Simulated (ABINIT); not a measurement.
Crystal: TaN.

```
Ta N
1.0
     0.00000    2.21132    2.21132
     2.21132    0.00000    2.21132
     2.21132    2.21132    0.00000
Ta N
1 1
Cartesian
  2.2113 2.2113 2.2113
  0.0000 0.0000 0.0000
```

The cell comes from a database or a generator and needn't be the stable form of this composition.

* Program: ABINIT 10.8.3 (patched build)
* Task: relaxation of cell and atoms
* Functional: PBEsol
* Potentials or basis: JTH PAW PBE v2.0
* Cutoff: 707 eV
* k mesh: 10 × 10 × 10
* Occupations: fermi-dirac, width 0.05 eV
* Spin: no spin polarisation

At the start: pressure -10.3 GPa; volume 10.81 Å³/atom.

**Question.** Where does the relaxation end?

**Answer.** Over 3 steps the energy falls by 10.9 meV/atom and the volume is 10.48 Å³/atom (-3.0 %); space group Fm-3m (No. 225, to 0.05 Å).

Step by step:
```
step  energy change (eV)  largest force (eV/Å)  pressure (GPa)  volume (Å³)
   1              0.0000                0.0000          -10.33        21.63
   2             -0.0218                0.0000            0.29        20.95
   3             -0.0219                0.0000           -0.01        20.97
```

Final structure:
```
CELL_PARAMETERS angstrom
0.00000 2.18865 2.18865
2.18865 0.00000 2.18865
2.18865 2.18865 0.00000
ATOMIC_POSITIONS crystal
Ta 0.50000 0.50000 0.50000
N 0.00000 0.00000 0.00000
```

Caveat: the PAW data sets were made with another functional, which shifts forces and pressure a little.

Run time: the PBEsol cell relaxation behind this (2 atoms in its input) took 68 s on one thread of Intel Xeon 6975P-C (Granite Rapids). The command was `abinit run.abi > log 2>&1`. The host was shared with other jobs, which can slow a run.
